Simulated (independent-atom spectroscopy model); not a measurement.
## CaCd₂Sb₂: calculated X-ray and electron spectroscopy data

Density 5.937 g/cm³ (from a cell in the Crystallography Open Database); formula mass 508 g/mol; mass fractions Ca 7.9 %, Cd 44.2 %, Sb 47.9 %.

**Core-loss edges.** Calculated core-loss signals from Born partial cross sections, each subshell integrated from its own tabulated edge; fine structure, white lines and giant resonances are missing. Listed are K, p, d and f edges from 35 to 3200 eV; where a pair is split by more than 0.35 of the window only the lower edge is given, and overlap of windows is ignored.

Conditions: 200 keV beam, collection semi-angle 50 mrad, window 50 eV.

```csv
edge (eV),assignment,relative intensity,cross section (b)
64,"Cd N2,3",100.0,41300
96,"Sb N2,3",57.1,23600
346,"Ca L2,3",11.0,9110
405,"Cd M4,5",11.3,4680
528,"Sb M4,5",16.2,6700
618,Cd M3,1.8,737
766,Sb M3,1.5,613
```

**X-ray optical constants.** Calculated from Henke scattering factors for independent atoms, n = 1 − δ + iβ; rough below about 100 eV and near edges. The attenuation length counts photoabsorption alone, and no critical angle is given where β exceeds 0.3 δ.

```tsv
hν (eV)	δ	β	attenuation length (μm)	critical angle (°)
392.4	1.802e-03	1.068e-03	0.236	–
1090	7.457e-04	3.455e-04	0.262	–
1253.6	5.868e-04	2.173e-04	0.362	–
2640	1.351e-04	1.736e-05	2.15	0.942
4510.8	4.556e-05	1.255e-05	1.74	0.547
8047.8	1.637e-05	1.654e-06	7.41	0.328
9251.7	1.239e-05	9.867e-07	10.8	0.285
12398.4	6.865e-06	3.307e-07	24.1	0.212
19200	2.823e-06	6.377e-08	80.6	0.136
27400	1.347e-06	5.480e-08	65.7	0.0941
```

The total electron density is 1.53 per Å³.

**Photoelectron survey.** Simulated survey. Each area is atoms × Dirac-Hartree-Slater cross section × dipole angular factor (unpolarised light) × TPP-2M mean free path, with flat transmission and tabulated elemental binding energies, so there are no chemical shifts. The TPP-2M gap parameter is set to 0, which shortens the paths if the solid is an insulator. At this photon energy non-dipole terms are ignored and TPP-2M is extrapolated. Listed are full shells bound by more than 14 eV, with kinetic energy above 150 eV and area above 1 % of the strongest (a doublet is listed only if both partners pass the cuts on binding and kinetic energy, and then whole if its stronger partner passes 1 %); Auger lines and the 2s levels of N, O and F are left out, and shallow levels are bands in real solids.

Conditions: photon energy 5414.7 eV, 54.7° between source and analyser.

Peaks as binding energy (eV) (assignment, relative intensity): 32.1 (Sb 4d5/2, 2.4), 33.3 (Sb 4d3/2, 1.7), 63.9 (Cd 4p, 8.6), 95.6 (Sb 4p, 11.7), 109.8 (Cd 4s, 4.0), 153.2 (Sb 4s, 5.0), 346.2 (Ca 2p3/2, 1.7), 349.7 (Ca 2p1/2, 0.87), 405.2 (Cd 3d5/2, 10.9), 411.9 (Cd 3d3/2, 7.7), 438.4 (Ca 2s, 4.5), 528.2 (Sb 3d5/2, 15.9), 537.5 (Sb 3d3/2, 11.4), 618.4 (Cd 3p3/2, 30.1), 652.6 (Cd 3p1/2, 16.6), 766.4 (Sb 3p3/2, 37.2), 772.0 (Cd 3s, 18.2), 812.7 (Sb 3p1/2, 20.5), 940.0 (Sb 3s, 20.7), 3538.0 (Cd 2p3/2, 100.0), 3727.0 (Cd 2p1/2, 51.3), 4018.0 (Cd 2s, 32.7), 4038.5 (Ca 1s, 24.1), 4132.0 (Sb 2p3/2, 94.1), 4380.0 (Sb 2p1/2, 44.6), 4698.0 (Sb 2s, 21.8).

**Photon attenuation.** Mixture-rule values, computed from tabulated elemental coefficients (Elam et al. 2002): photoabsorption, coherent and incoherent scattering.

| hν (keV) | μ/ρ (cm²/g) | half-value layer (mm) | photo (%) | coherent (%) | incoherent (%) |
| --- | --- | --- | --- | --- | --- |
| 2.81 | 673.7 | 0.00173 | 99.1 | 0.9 | 0.0 |
| 15 | 44.41 | 0.0263 | 96.1 | 3.7 | 0.2 |
| 30 | 20.63 | 0.0566 | 96.4 | 3.1 | 0.5 |
| 100 | 1.536 | 0.760 | 86.6 | 6.0 | 7.4 |
| 140.5 | 0.6581 | 1.77 | 75.9 | 7.6 | 16.5 |
| 192 | 0.3327 | 3.51 | 61.0 | 8.5 | 30.5 |
| 265 | 0.1892 | 6.17 | 42.9 | 8.2 | 48.9 |
| 300 | 0.1586 | 7.36 | 36.2 | 7.7 | 56.1 |
| 511 | 0.09155 | 12.8 | 15.3 | 4.8 | 79.9 |
| 661.7 | 0.07579 | 15.4 | 9.9 | 3.5 | 86.6 |
